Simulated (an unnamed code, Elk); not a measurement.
Sb: levels along high-symmetry lines

```
CELL_PARAMETERS angstrom
-1.50500 1.50500 2.48000
1.50500 -1.50500 2.48000
1.50500 1.50500 -2.48000
ATOMIC_POSITIONS crystal
Sb 0.00000 0.00000 0.00000
```

The geometry is COD entry 9013010, unchecked; take it as a test cell.

No spin–orbit coupling, which matters for the heavy atoms here.

Theory: DFT, PBE, all-electron APW+lo, Dirac cores, scalar-relativistic bands (Elk 11.2.3 with local patches).

Settings: a Γ-centred 15×15×15 k mesh, Fermi–Dirac smearing of 0.0544 eV, R·Kmax = 8 on the mean sphere radius, lmax = 10, no spin polarisation; the unnamed code's LAPW agrees with Elk's plain run of this crystal in finding no gap (where the two part, Elk's levels and gaps are left out).

Points in fractions of the reciprocal vectors of this cell: Γ (0, 0, 0), X (0, 0, 0.5), P (0.25, 0.25, 0.25), N (0, 0.5, 0), M (0.5, 0.5, -0.5), S (0.342, 0.658, -0.342), S0 (-0.342, 0.342, 0.342). The path joins them by straight lines in the order Γ–X–P–N–Γ–M–S–S0–Γ; legs that retrace an earlier one aren't tabulated. Energies are in eV from the Fermi level.

Task: Metal or insulator at this level of theory?

Result: No gap opens: metallic or semimetallic.

Task: Tabulate bands 5 to 10, counted from the lowest band of the run, along the path.

Result: 
| k (1/Å) | point | band 5 | band 6 | band 7 | band 8 | band 9 | band 10 |
| --- | --- | --- | --- | --- | --- | --- | --- |
| 0.00 | Γ | -29.34 | -14.53 | 6.50 | 6.82 | 6.82 | 10.93 |
| 0.17 |  | -29.34 | -14.41 | 6.05 | 6.08 | 6.37 | 9.88 |
| 0.35 |  | -29.35 | -14.05 | 4.62 | 5.10 | 5.32 | 8.44 |
| 0.52 |  | -29.37 | -13.45 | 3.19 | 3.97 | 4.04 | 7.23 |
| 0.69 |  | -29.38 | -12.61 | 1.91 | 2.62 | 2.90 | 6.23 |
| 0.87 |  | -29.35 | -11.54 | 0.85 | 0.98 | 1.98 | 5.45 |
| 1.04 |  | -29.30 | -10.24 | -0.92 | 0.02 | 1.27 | 4.84 |
| 1.22 |  | -29.26 | -8.73 | -2.95 | -0.54 | 0.78 | 4.07 |
| 1.39 |  | -29.24 | -7.08 | -4.90 | -0.82 | 0.53 | 3.72 |
| 1.48 | X | -29.24 | -6.53 | -5.48 | -0.86 | 0.50 | 3.68 |
| 1.56 |  | -29.24 | -6.53 | -5.45 | -0.96 | 0.38 | 3.85 |
| 1.71 |  | -29.24 | -6.47 | -5.24 | -1.63 | -0.25 | 4.98 |
| 1.87 |  | -29.24 | -6.39 | -4.83 | -2.55 | -0.89 | 6.57 |
| 2.03 |  | -29.24 | -6.33 | -4.22 | -3.44 | -1.25 | 8.13 |
| 2.11 | P | -29.24 | -6.32 | -3.85 | -3.85 | -1.30 | 8.46 |
| 2.20 |  | -29.24 | -6.50 | -4.00 | -3.61 | -1.11 | 8.21 |
| 2.37 |  | -29.26 | -7.36 | -4.78 | -2.23 | -0.04 | 7.27 |
| 2.54 |  | -29.28 | -8.22 | -5.62 | -0.36 | 1.27 | 6.64 |
| 2.72 |  | -29.29 | -8.89 | -6.31 | 1.77 | 2.30 | 6.78 |
| 2.89 |  | -29.30 | -9.34 | -6.79 | 2.70 | 4.01 | 7.52 |
| 3.07 |  | -29.30 | -9.57 | -7.04 | 2.75 | 5.92 | 7.35 |
| 3.15 | N | -29.30 | -9.59 | -7.07 | 2.75 | 6.27 | 7.32 |
| 3.23 |  | -29.30 | -9.81 | -6.80 | 2.78 | 6.27 | 7.34 |
| 3.40 |  | -29.32 | -10.84 | -5.35 | 2.99 | 6.26 | 7.50 |
| 3.56 |  | -29.34 | -11.93 | -3.44 | 3.42 | 6.27 | 7.82 |
| 3.72 |  | -29.35 | -12.85 | -1.29 | 4.02 | 6.33 | 8.29 |
| 3.89 |  | -29.35 | -13.58 | 1.03 | 4.77 | 6.45 | 8.88 |
| 4.05 |  | -29.35 | -14.11 | 3.43 | 5.57 | 6.61 | 9.53 |
| 4.21 |  | -29.34 | -14.42 | 5.64 | 6.29 | 6.76 | 10.24 |
| 4.37 | Γ | -29.34 | -14.53 | 6.50 | 6.82 | 6.82 | 10.93 |
| 4.54 |  | -29.34 | -14.41 | 5.74 | 6.37 | 6.37 | 9.72 |
| 4.71 |  | -29.33 | -14.08 | 3.89 | 5.40 | 5.40 | 8.58 |
| 4.88 |  | -29.33 | -13.52 | 1.61 | 4.38 | 4.38 | 7.66 |
| 5.05 |  | -29.32 | -12.74 | -0.72 | 3.49 | 3.49 | 6.93 |
| 5.22 |  | -29.32 | -11.74 | -2.93 | 2.77 | 2.77 | 6.40 |
| 5.39 |  | -29.31 | -10.58 | -4.93 | 2.29 | 2.29 | 6.05 |
| 5.56 |  | -29.31 | -9.45 | -6.48 | 2.04 | 2.04 | 5.87 |
| 5.64 | M | -29.31 | -9.21 | -6.78 | 2.01 | 2.01 | 5.85 |
| 5.72 |  | -29.31 | -9.19 | -6.75 | 1.62 | 2.04 | 6.01 |
| 5.89 |  | -29.32 | -9.03 | -6.51 | -0.26 | 2.27 | 6.25 |
| 6.05 |  | -29.33 | -8.73 | -6.04 | -2.31 | 2.72 | 6.59 |
| 6.22 |  | -29.33 | -8.41 | -5.35 | -4.08 | 3.39 | 7.10 |
| 6.30 | S | -29.34 | -8.34 | -4.93 | -4.72 | 3.79 | 7.42 |
| 6.39 |  | -29.34 | -8.45 | -5.28 | -4.23 | 4.04 | 7.64 |
| 6.56 |  | -29.34 | -8.89 | -6.09 | -2.38 | 4.69 | 8.20 |
| 6.74 |  | -29.32 | -9.29 | -6.67 | -0.19 | 5.44 | 8.85 |
| 6.91 |  | -29.30 | -9.54 | -7.00 | 1.94 | 6.09 | 8.14 |
| 7.08 |  | -29.30 | -9.59 | -7.06 | 2.65 | 6.25 | 7.43 |
| 7.26 |  | -29.31 | -9.44 | -6.87 | 0.92 | 5.80 | 8.87 |
| 7.43 |  | -29.33 | -9.11 | -6.41 | -1.30 | 5.06 | 8.53 |
| 7.61 |  | -29.34 | -8.65 | -5.71 | -3.37 | 4.35 | 7.89 |
| 7.78 | S0 | -29.34 | -8.34 | -4.93 | -4.72 | 3.79 | 7.42 |
| 7.95 |  | -29.35 | -8.82 | -5.10 | -3.90 | 4.72 | 8.22 |
| 8.12 |  | -29.32 | -9.96 | -4.36 | -2.67 | 5.75 | 9.22 |
| 8.29 |  | -29.32 | -11.18 | -3.06 | -1.24 | 6.73 | 10.41 |
| 8.45 |  | -29.35 | -12.27 | -1.43 | 0.35 | 7.40 | 11.56 |
| 8.62 |  | -29.37 | -13.16 | 0.45 | 2.07 | 7.53 | 10.55 |
| 8.79 |  | -29.36 | -13.83 | 2.53 | 3.86 | 7.30 | 9.90 |
| 8.96 |  | -29.35 | -14.28 | 4.67 | 5.48 | 7.02 | 9.81 |
| 9.13 |  | -29.34 | -14.50 | 6.40 | 6.49 | 6.85 | 10.71 |
| 9.21 | Γ | -29.34 | -14.53 | 6.50 | 6.82 | 6.82 | 10.93 |

Wall times: unnamed code, 50 s on one thread of Arm Neoverse V2. The unnamed code was a development build.
